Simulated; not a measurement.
# Step by step: TiB, atoms shaken at random, then relaxed in the fixed cell

All numbers below come from DFT, LDA, PAW with the program's default frozen-core files, scalar-relativistic.

Command: `dft run input.yaml --threads 1 --pin off --max-ram 2048MiB --backend cpu --events-out ev --progress --plain --runs-dir out` The run took 30 s on 1 thread of Arm Neoverse V2 (shared host).

```yaml
crystal:
  lattice:
    - [0.0, 2.101, 2.101]
    - [2.101, 0.0, 2.101]
    - [2.101, 2.101, 0.0]
  atoms:
    - { symbol: Ti, position: [0.24757517, 0.25543541, 0.23818926] }
    - { symbol: B, position: [-0.02544228, -0.00129379, 0.03033445] }
kpoints:
  mp_grid: { grid: [9, 9, 9] }
scf:
  occupations: { method: fermi_dirac, width: 0.05 }
hamiltonian:
  xc: lda
  pseudopotentials: { kind: paw }
output:
  forces: true
  stress: true
  efg: { contact_densities: true }
relax:
  f_tol: 0.01
  max_steps: 80
```

Spin polarisation is left out, and whether a magnetic state lies lower isn't shown here.

The geometry is COD entry 1511332, unchecked; take it as a test cell. It is an old determination, and later ones may differ. The listed cell was then made from it by scaling, straining or moving an atom.

The cutoff is 420 eV; energies and pressures of the walk include the program's estimate of the Pulay term. The PAW files were made with PBE; their cores are remade for this functional.

Each frame lists Cartesian positions (Å) and forces (eV/Å). Free energies count from the first step, -2595.9983 eV.

The walk took 5 evaluations in all; steps that aren't listed are left out.

Step 1: E = 0.0 meV

```
Ti    1.0371    1.0206    1.0568     1.370   0.530  -1.101
B     0.0610    0.0103   -0.0562    -1.370  -0.530   1.101
```

Step 2:

```
Ti    1.0488    1.0275    1.0468
B     0.0493    0.0033   -0.0461
```

Problem. Give the energy and forces of step 2.

Solution. E = -53.4 meV
```
Ti    1.0488    1.0275    1.0468     0.984   0.405  -0.791
B     0.0493    0.0033   -0.0461    -0.984  -0.405   0.791
```

Problem. How does the relaxation end?

Solution. It converges, with a = 4.202 Å, b = 4.202 Å, c = 4.202 Å, α = 90.00°, β = 90.00°, γ = 90.00° (conventional cell, space group F-43m). The last solve (at the final positions) gives E = -101.9 meV:
```
Ti    1.0743    1.0407    1.0256     0.000   0.000   0.000
B     0.0238   -0.0098   -0.0249     0.000   0.000   0.000
```
